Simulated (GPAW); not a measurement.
Input of a GPAW 26.7.0 run:

Contents of run.py:

```python
from ase import Atoms
from ase.dft.bandgap import bandgap
from ase.io import write
from ase.units import Bohr, GPa
from gpaw import GPAW, PW
from gpaw.elf import elf_from_dft_calculation

atoms = Atoms(['Te', 'Te', 'Si'],
              cell=[[3.8004703723, 0.0, 0.0],
                    [-1.9002351861, 3.2913038887, 0.0],
                    [0.0, 0.0, 7.0790864]],
              scaled_positions=[[0.6666666667, 0.3333333333, 0.2265916],
                                [0.3333333333, 0.6666666667, 0.7734084],
                                [0.0, 0.0, 0.0]],
              pbc=True)

calc = GPAW(mode=PW(600),
            xc='PBE',
            kpts={'size': (8, 8, 4), 'gamma': True},
            occupations={'name': 'fermi-dirac', 'width': 0.05},
            nbands=17,
            convergence={'density': 1e-05, 'energy': 1e-05},
            maxiter=150,
            txt='gpaw.txt')
atoms.calc = calc
energy = atoms.get_potential_energy()
forces = atoms.get_forces()
stress = atoms.get_stress()
calc.write('gs.gpw')
write('result.traj', atoms)
print(f'Energy: {energy:.6f} eV')
print('Forces (eV/A):')
print(forces.round(4))
print('Stress (GPa):', (stress / GPa).round(3))
print('Fermi level:', round(calc.get_fermi_level(), 4), 'eV')
print(f'Gap: {bandgap(calc)[0]:.4f} eV, direct: {bandgap(calc, direct=True)[0]:.4f} eV')

# fields on the real-space grid
write('density.cube', atoms, data=calc.get_pseudo_density() * Bohr**3)
write('potential.cube', atoms, data=calc.get_electrostatic_potential())
write('elf.cube', atoms, data=elf_from_dft_calculation(calc).data)
```

Potentials or basis: GPAW PAW data sets (gpaw-data 1.2.1), pw.

Command:

```console
$ OMP_NUM_THREADS=1 python run.py
```

(1) Predict the largest force.

(2) Estimate the pressure.

(3) What does it give for the band gap on the k mesh?

Answers

(1) 0.213 eV/Å.

(2) 0.5 GPa.

(3) none (metal or under the smearing width).

Caveat: this functional lacks dispersion, which binds the layers, so the pressure and a relaxed spacing across them are unreliable.

Timing: the PBE single point behind this (3 atoms in its input) took 26 s on one thread of Arm Neoverse V2. The host was shared, so the time is rough.
